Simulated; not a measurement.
Relaxation: MgCd3

input.yaml:

```yaml
crystal:
  lattice:
    - [6.329367, 0.0, 0.0]
    - [-3.164684, 5.481394, 0.0]
    - [0.0, 0.0, 5.122488]
  atoms:
    - { symbol: Mg, position: [0.3333, 0.6667, 0.25] }
    - { symbol: Mg, position: [0.6666, 0.3333, 0.75] }
    - { symbol: Cd, position: [0.833, 0.666, 0.25] }
    - { symbol: Cd, position: [0.167, 0.833, 0.75] }
    - { symbol: Cd, position: [0.334, 0.167, 0.25] }
    - { symbol: Cd, position: [0.167, 0.334, 0.75] }
    - { symbol: Cd, position: [0.833, 0.167, 0.25] }
    - { symbol: Cd, position: [0.666, 0.833, 0.75] }
  symmetry: { tolerance: 0.0003 }
kpoints:
  mp_grid: { grid: [5, 5, 5], shift: [0, 0, 0] }
magnetization:
  spin_polarized: false
scf:
  occupations: { method: cold, width: 0.0388 }
  lower_state_search: "off"
hamiltonian:
  pseudopotentials: { kind: paw }
  xc: pbe
basis:
  ecutwfc: 420
  fft_grid_basis: typed
relax:
  max_steps: 40
  cell: { p_target: 0.0 }
  f_tol: 0.03
output:
  forces: true
  stress: true
  eigenvalues: true
  bader: true
  populations: true
  elf: true
  write_potential: true
  volumetric_format: npy
  dos:
    e_range: [-12, 8]
    de: 0.05
    projected: { site_lists: { Cd: [Cd], Mg: [Mg] } }
checkpoint:
  read: saved_state
```

The command:

```bash
dft run input.yaml --threads 2 --pin off --max-ram 2560MiB --backend cpu --events-out ev --progress --plain --runs-dir out
```

Origin of the cell: a database entry, scaled a little.

The saved state is a converged single point of the same cell.

Excerpt of the output:

```
Warning: the atoms were moved onto the symmetric positions of the space group found under crystal.symmetry.tolerance 3.0e-4 (fractional; no operation is sought that the atoms, as they stand i […]
Pseudopotentials: kind: paw
Pseudopotential: Mg, paw, valence charge 10, recommended cutoff 420 eV (normal), Mg.paw
Pseudopotential: Cd, paw, valence charge 20, recommended cutoff 420 eV (normal), Cd.paw
Functional definition: PBE
  exchange = pbe_x(kappa = kappa, mu = beta*pi^2/3)
  correlation = pbe_c(beta = beta)
Crystal: 8 atoms, lattice volume = 177.718 Å³
Basis set: ecut = 420 eV, 3473 PW (Γ), exchange–correlation on 90×90×72 points (8 copies of the dense FFT grid, shifted against one another)
Bands: 84, of which v1, the nominal top of the filled ones, is band 70 counted from 1 (69 counted from 0)
Symmetry: 24 space group operations
[… 7 lines left out …]
Initial density: read from a saved state, or passed on in memory by an earlier SCF of this step, an earlier step, the calling program or the single point that the run made first
Functional: x = pbe(κ = 0.804, μ = 0.219515), c = pbe(β = 0.066725)
SCF iter   1: F=—  HF=-53374.840787 eV  Δρ=9.89e-4  dr2=1.99e-3
SCF iter   2: F=—  HF=-53374.840541 eV  S|Δr|=    0.00e0  Δρ=5.41e-4  dr2=7.31e-4
SCF iter   3: F=—  HF=-53374.840445 eV  S|Δr|=    0.00e0  Δρ=1.95e-4  dr2=6.28e-5
SCF iter   4: F=—  HF=-53374.840396 eV  S|Δr|=    0.00e0  Δρ=3.75e-5  dr2=2.74e-6
SCF iter   5: F=—  HF=-53374.840396 eV  S|Δr|=    0.00e0  Δρ=1.23e-5  dr2=2.40e-7
SCF iter   6: F=-53374.840396 eV  HF=-53374.840396 eV  S|Δr|=    0.00e0  Δρ=2.59e-6  dr2=9.08e-9
relax step   1: F+E_penalty+E_count = -53374.840396 eV  Δ(F+E_penalty+E_count) = +0.000e0 eV  max|allowed force component| = 1.834e-3 eV/Å  Δτ_max = 0.0000 Å  P = -0.566 GPa  Ω = 177.718 Å³ […]
relax step   2: F+E_penalty+E_count = -53374.909148 eV  Δ(F+E_penalty+E_count) = -6.875e-2 eV  max|allowed force component| = 1.297e-2 eV/Å  Δτ_max = 0.0006 Å  P = +0.227 GPa  Ω = 175.032 Å³ […]
relax step   3: F+E_penalty+E_count = -53374.885419 eV  Δ(F+E_penalty+E_count) = +2.373e-2 eV  max|allowed force component| = 8.480e-2 eV/Å  Δτ_max = 0.0122 Å  P = -0.170 GPa  Ω = 178.109 Å³ […]
relax step   4: F+E_penalty+E_count = -53374.927616 eV  Δ(F+E_penalty+E_count) = -1.847e-2 eV  max|allowed force component| = 2.658e-2 eV/Å  Δτ_max = 0.0018 Å  P = -0.159 GPa  Ω = 176.783 Å³ […]
relax step   5: F+E_penalty+E_count = -53374.928374 eV  Δ(F+E_penalty+E_count) = -7.575e-4 eV  max|allowed force component| = 5.629e-3 eV/Å  Δτ_max = 0.0031 Å  P = -0.017 GPa  Ω = 176.230 Å³ […]
relax step   6: F+E_penalty+E_count = -53374.927775 eV  Δ(F+E_penalty+E_count) = +5.990e-4 eV  max|allowed force component| = 5.625e-3 eV/Å  Δτ_max = 0.0000 Å  P = -0.020 GPa  Ω = 176.230 Å³  stress off target by 2.59e-2 GPa […]
SCF 6 converged in 5 iterations: F = -53374.927775 eV  dr2 = 2.60e-11
basis re-selected at this cell: Δ(F+E_penalty+E_count) = +5.990e-4 eV, ΔP = -0.003 GPa vs the last step (what re-selecting the basis moved, of the pressure what is left beyond the Pulay corre […]
SCF converged after 5 iterations
Stability not checked: this state was not tested for a lower state beside it, because cold or Methfessel-Paxton smearing, or corrected tetrahedra, fill the levels in a way that the test cannot read (fill_not_monotonic; […]
Free energy (F): -53374.927775 eV
Harris-Foulkes:  -53374.927775 eV  (|F-HF|=0.00e0)
Internal energy: -53374.926814 eV  (E = F + TS)
E sigma→0 (E₀):  -53374.927454 eV
Entropy (-TS):   -0.000960 eV (-0.120 meV/atom)
Fermi energy:    12.367863 eV
--- Per-component energies (eV) ---
  E_band       = -3237.569862
  E_kinetic    = 3178.174896
  E_local      = -21950.223955  (includes V_loc(G=0)·N_el)
  E_nonlocal   = 381.538144
  E_hartree    = 9922.317921
  E_xc         = -1120.694831
  E_vxc        = -1407.825320  (∫ρ·V_xc dr)
  E_paw        = -25075.663115  (= ΣΔE_a)
  E_vpaw       = -3283.869509  (= ΣTr[D̂ρ^β])
  E_aug_tail   = 0.000062  (compensation charges beyond the density's cutoff)
  E_ewald      = -18710.375938
  E_smearing   = -0.000960  (= −TS)
  Σ components = -53374.927775   (vs F -53374.927775, Δ=0.00e0)
--- Forces (eV/Å), atoms counted from 1 ---
  atom   1  Mg     0.000000    -0.000000     0.000000
  atom   2  Mg     0.000000     0.000000     0.000000
  atom   3  Cd     0.000000    -0.005625     0.000000
  atom   4  Cd     0.004871    -0.002812    -0.000000
  atom   5  Cd     0.004871     0.002812     0.000000
  atom   6  Cd    -0.000000     0.005625     0.000000
  atom   7  Cd    -0.004871     0.002812     0.000000
  atom   8  Cd    -0.004871    -0.002812    -0.000000
  max |Σ_I F_I| component: 1.60e-17 eV/Å
--- Stress (GPa, compression-positive) ---
       -0.017333       0.000000       0.000000
       -0.000000      -0.017333       0.000000
       -0.000000       0.000000      -0.025925
  P = ⅓ Tr σ = -0.0202 GPa (-0.202 kbar)
--- Relaxed structure (5 steps of the walk, 4 accepted, 1 SCFs on fresh bases) ---
  F+E_penalty+E_count = -53374.927775 eV   max|allowed force component| = 5.625e-3 eV/Å   (the final SCF, on the basis selected at the relaxed cell)
  cell:  # Å, volume = 176.2301 Å³
    - [6.181860, 2.819e-7, 0.0]
    - [-3.090930, 5.353648, 0.0]
    - [0.0, 0.0, 5.324895]
  atoms:
    - { symbol: Mg, position: [0.333333, 0.666667, 0.25] }
    - { symbol: Mg, position: [0.666667, 0.333333, 0.750000] }
    - { symbol: Cd, position: [0.832940, 0.665881, 0.25] }
    - { symbol: Cd, position: [0.167060, 0.832940, 0.750000] }
    - { symbol: Cd, position: [0.334119, 0.167060, 0.25] }
    - { symbol: Cd, position: [0.167060, 0.334119, 0.750000] }
    - { symbol: Cd, position: [0.832940, 0.167060, 0.25] }
    - { symbol: Cd, position: [0.665881, 0.832940, 0.750000] }
--- Löwdin populations: 8 sites ---
  site symbol       q [e]
     0     Mg      9.3044
     1     Mg      9.3044
     2     Cd     19.5310
     3     Cd     19.5310
     4     Cd     19.5310
     5     Cd     19.5310
     6     Cd     19.5310
     7     Cd     19.5310
  spilling = 0.030037 (of n_electrons = 140.000000)
--- Bader charges: 8 sites ---
  site symbol  charge [e]  shift [e]
     0     Mg      1.3801     0.0001
     1     Mg      1.3801     0.0001
     2     Cd     -0.4600     0.0000
     3     Cd     -0.4601     0.0000
     4     Cd     -0.4600     0.0000
     5     Cd     -0.4600     0.0000
     6     Cd     -0.4601     0.0000
     7     Cd     -0.4600     0.0000
  estimated error of the sums over rays = 1.6e-4 e
```

The starting structure.

Space group P6_3/mmc (No. 194); the run's cell has a = 6.329 Å, b = 6.329 Å, c = 5.122 Å, α = 90.00°, β = 90.00°, γ = 120.00°. Shortest distances: Cd–Mg 3.14 Å, Cd–Cd 3.15 Å.

After:

Space group P6_3/mmc (No. 194); the run's cell has a = 6.182 Å, b = 6.182 Å, c = 5.325 Å, α = 90.00°, β = 90.00°, γ = 120.00°. Shortest distances: Cd–Cd 3.08 Å, Cd–Mg 3.09 Å.

```yaml
Free_energy_lowered_by: 10.9 meV/atom
Volume_change: -0.84 %
Final_pressure: -0.02 GPa
Relaxation_steps_listed: 6
Formation_energy_elements_under_the_same_functional_gases_as_molecules_uncorrected: -0.076 eV/atom
Gap_on_the_mesh: none (metal)
```

Caveats: the relaxation held the start's symmetry, so the end may be a saddle point.

The run took 78 s of wall time on 2 CPU thread(s) of a shared host, from a saved density.
